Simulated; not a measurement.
**Te2Mo: the effect of functional**

The system is Te2Mo.

```
Te Mo
1.0
     3.51820    0.00000    0.00000
    -1.75910    3.04685    0.00000
     0.00000    0.00000   13.97360
Te Mo
4 2
Direct
  0.66667 0.33333 0.37900
  0.33333 0.66667 0.87900
  0.66667 0.33333 0.12100
  0.33333 0.66667 0.62100
  0.66667 0.33333 0.75000
  0.33333 0.66667 0.25000
```

Alike in all runs:

- Program: an electronic-structure code
- Task: band structure
- Potentials or basis: all-electron LAPW, scalar-relativistic
- Basis error allowed: 0.002 eV/atom
- k mesh: 9 × 9 × 2
- Occupations: fermi-dirac, width 0.05 eV
- Spin: no spin polarisation

One run gave: gap on the mesh 0.76 eV; pressure -3.0 GPa; largest force 0.29 eV/Å. Which functional did it use?
A. LDA
B. PBE
C. PBEsol
D. r2SCAN

A.

```csv
functional,cutoff,gap on the mesh (eV),pressure (GPa),largest force (eV/Å)
PBEsol,242 eV (chosen from the basis error),0.76,-1.1,0.09
LDA,241 eV (chosen from the basis error),0.76,-3.0,0.29
r2SCAN,242 eV (chosen from the basis error),0.89,2.2,0.08
PBE,242 eV (chosen from the basis error),0.78,2.9,0.17
```

Caveats: spin-orbit coupling is left out, which moves the levels of the heavy elements; this functional lacks dispersion, which binds the layers, so the pressure and a relaxed spacing across them are unreliable (some runs).

A k mesh can miss the band edges.

Wall times with 6 atoms in the input: PBE band structure, 51 s; LDA band structure, 56 s; PBEsol band structure, 58 s; r2SCAN band structure, 68 s. They ran on 4 threads of AMD EPYC 7R43 (Zen 3). The times give a sense of scale, and aren't a controlled comparison. The hosts were shared, so the times are rough. The program was a development build.
